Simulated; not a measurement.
# YN: what symmetry allows forces and stress to be

```xyz
2
Lattice="0.0001 2.7743 2.7743 2.7178 0.0265 2.7479 2.7178 2.7479 0.0265" Properties=species:S:1:pos:R:3 pbc="T T T"
Y    -0.0283    0.0088    0.0088
N     4.1050    4.1528    4.1528
```

These are results of DFT PBE, scalar-relativistic, plane waves, PAW, not measurements.

Cutoff 420 eV; k points 10×10×10 on the computed 2-atom cell (Γ-centred); Gaussian smearing, width 0.02 eV; no spin polarisation.

This distorted cell has space group Cm, with 2 operations.

Q: Without a calculation: in which directions can each atom feel a force?

A: A force must be left unchanged by every operation that keeps its atom in place, so it lies in the space that those operations leave fixed. Atoms that the group maps onto each other feel forces of one size.
```json
{"atom": "Y1", "site symmetry": "m", "operations at the site": "2", "equivalent to atom": "1", "allowed force (Cartesian)": "in the plane normal to (0.00, 0.71, -0.71)"}
{"atom": "N2", "site symmetry": "m", "operations at the site": "2", "equivalent to atom": "2", "allowed force (Cartesian)": "in the plane normal to (0.00, 0.71, -0.71)"}
```

That leaves 4 independent force components of 6, tied by 2 conditions that the forces sum to zero, so 2 remain. A relaxation in this cell that keeps the symmetry moves the atoms in these directions alone.

Q: And the stress tensor?

A: It must be invariant under the point group, which leaves 4 independent components: yy = zz, xz = xy.

Q: Do the computed values obey this?

A: Yes. Forces (eV/Å):
```
Y1   0.266 -0.105 -0.105
N2  -0.266  0.105  0.105
```

Stress (GPa, compression positive, xx yy zz yz xz xy): -9.73 -10.05 -10.05 -0.52 -0.13 -0.13. The program imposes the same operations on density, forces and stress, so this confirms the analysis and is no independent test of the calculation.

This zinc-blende form isn't the usual stable structure of the compound.

Time and hardware: the PBE single point behind this (2 atoms in its input) needed 24 s of wall time on one thread (processor not recorded). Launch command: `dft run input.yaml --threads 1 --pin off --max-ram 1331MiB --backend cpu --events-out ev --progress --plain --runs-dir out`. The program was a development build.
